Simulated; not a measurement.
Crystal: MnPt.

```
Pt Mn
1.0
     2.83000    0.00000    0.00000
     0.00000    2.83000    0.00000
     0.00000    0.00000    3.66000
Pt Mn
1 1
Direct
  0.50000 0.50000 0.50000
  0.00000 0.00000 0.00000
```

| Property | Result |
| --- | --- |
| Program | unnamed code |
| Task | relaxation of cell and atoms |
| Functional | PBE |
| Dispersion | D4 |
| Potentials or basis | built-in PAW |
| Cutoff | 420 eV (not typed: the program's choice for these potentials) |
| k mesh | 9 × 9 × 7 |
| Occupations | fermi-dirac, width 0.05 eV |
| Spin | collinear spin, ferromagnetic start |
| Starting moments | [0.0, 4.0] μB |

At the start: volume 14.66 Å³/atom.

Q: Where does the relaxation end?

A: It ends after 7 steps and the volume is 14.73 Å³/atom (+0.5 %); space group P4/mmm (No. 123, to 0.05 Å); moment 4.41 μB per cell.

Step by step:
```csv
step,energy change (eV),largest force (eV/Å),volume (Å³)
1,0.0000,0.0000,29.31
2,-0.0178,0.0000,29.15
3,-0.0287,0.0000,29.79
4,-0.0343,0.0000,29.43
5,-0.0347,0.0000,29.46
6,-0.0347,0.0000,29.47
7,-0.0347,0.0000,29.47
```

Final structure:
```
Pt Mn
1.0
     2.92905    0.00000    0.00000
     0.00000    2.92905    0.00000
     0.00000    0.00000    3.43445
Pt Mn
1 1
Direct
  0.50000 0.50000 0.50000
  0.00000 0.00000 0.00000
```

Caveat: the plane-wave basis is chosen anew once the cell has moved, so the energies of steps on either side of that aren't comparable; pairwise dispersion overbinds metals, which lowers pressure and volume.

Timing: the PBE+D4 cell relaxation behind this (2 atoms in its input) took 64 s (wall time) on 2 threads of AMD EPYC (Zen 3), with a peak memory of 0.4 GiB. The command was `dft run input.yaml --threads 2 --pin off --max-ram 5632MiB --backend cpu --events-out ev --progress --plain --runs-dir out`. The host was shared, so the time is rough. The program was a development build.
